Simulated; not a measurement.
# From the elastic tensor of Al$_{3}$Cu at 8 GPa (stress–strain coefficients) to moduli and sound speeds

Level of theory: DFT PBE, scalar-relativistic, plane waves, PAW. Cutoff 420 eV, 16×16×6 k-points (Γ-centred), Fermi-Dirac smearing of 0.15 eV. No spin polarisation.

Symmetry: P4/mmm, No. 123, tetragonal system. The conventional cell has a = 2.742 Å, b = 2.742 Å, c = 7.459 Å, α = 90.00°, β = 90.00°, γ = 90.00°. Around Al (site symmetry 4/mmm) lie 12 Al at 2.74 to 2.82 Å. Al (site symmetry 4mm) is surrounded by 4 Cu at 2.57 Å and 8 Al at 2.74 to 2.82 Å. Cu (site symmetry 4/mmm) is surrounded by 8 Al at 2.57 Å and 4 Cu at 2.74 Å.

In a metal, frequencies and elastic constants depend on the k mesh and the smearing, soft modes and shear constants most. Other phases may be more stable at this pressure.

Relaxed-ion constants (GPa, on the Cartesian axes of the calculation):
C11 = 183.7, C12 = 115.0, C13 = 84.2, C22 = 183.7, C23 = 84.2, C33 = 213.3, C44 = 60.4, C55 = 60.4, C66 = 41.5 GPa; the others vanish.

Density 4.278 g/cm³; 4 atoms in 56.09 Å³.

The values that follow are for a polycrystal of randomly turned grains, by Hill's mean where one number stands.

With S = C⁻¹: B_V = (C11+C22+C33+2(C12+C13+C23))/9, G_V = (C11+C22+C33−C12−C13−C23+3(C44+C55+C66))/15, 1/B_R = S11+S22+S33+2(S12+S13+S23), 15/G_R = 4(S11+S22+S33−S12−S13−S23)+3(S44+S55+S66); Hill is their mean. Then v_l = √((B+4G/3)/ρ), v_t = √(G/ρ), v_m = [(2/v_t³+1/v_l³)/3]^(−1/3) and Θ = (ħ/k_B)·v_m·(6π²n/V)^(1/3) for n atoms in the volume V; E = 9BG/(3B+G), ν = (3B−2G)/(2(3B+G)) and A^U = 5G_V/G_R + B_V/B_R − 6.

```
Bulk modulus, Voigt / Reuss / Hill          : 127.5 / 127.5 / 127.5 GPa
Shear modulus, Voigt / Reuss / Hill         : 52.3 / 49.1 / 50.7 GPa
Young's modulus                             : 134 GPa
Poisson ratio                               : 0.325
Pugh ratio B/G                              : 2.52
Universal anisotropy index                  : 0.32
Longitudinal and transverse sound speeds    : 6753 and 3442 m/s
Debye temperature from the mean sound speed : 476 K
```

Whether Al3Cu exists in this form wasn't checked.

Cost: 1 run of about 3.4 core-minutes, on AMD EPYC 9R45 (Zen 5) (shared hosts).

The tensor is positive definite, so this cell resists every small homogeneous strain at 8 GPa; stability against finite-wavelength phonons doesn't follow.

The crystal is stiffer along c than in the plane (C33 above C11), probably because the short Al–Cu contacts of 2.57 Å link neighbouring layers and carry much of the axial load. Yet the Voigt and Reuss bulk moduli coincide: the larger in-plane coupling C12 offsets the lower C11, and a and c shrink almost equally under added pressure. The elastic anisotropy therefore lies in shear. Shear within the layers is easiest, with C66 below C44 and half of C11 − C12 lower still, whereas tilting the layers against each other strains the Al–Cu contacts more directly.

A bulk modulus well above the shear modulus fits metallic bonding with little angular stiffness. The Pugh ratio of 2.52 suggests ductility, but only as an empirical hint, since dislocation mobility and grain-boundary cohesion don't enter the elastic tensor.
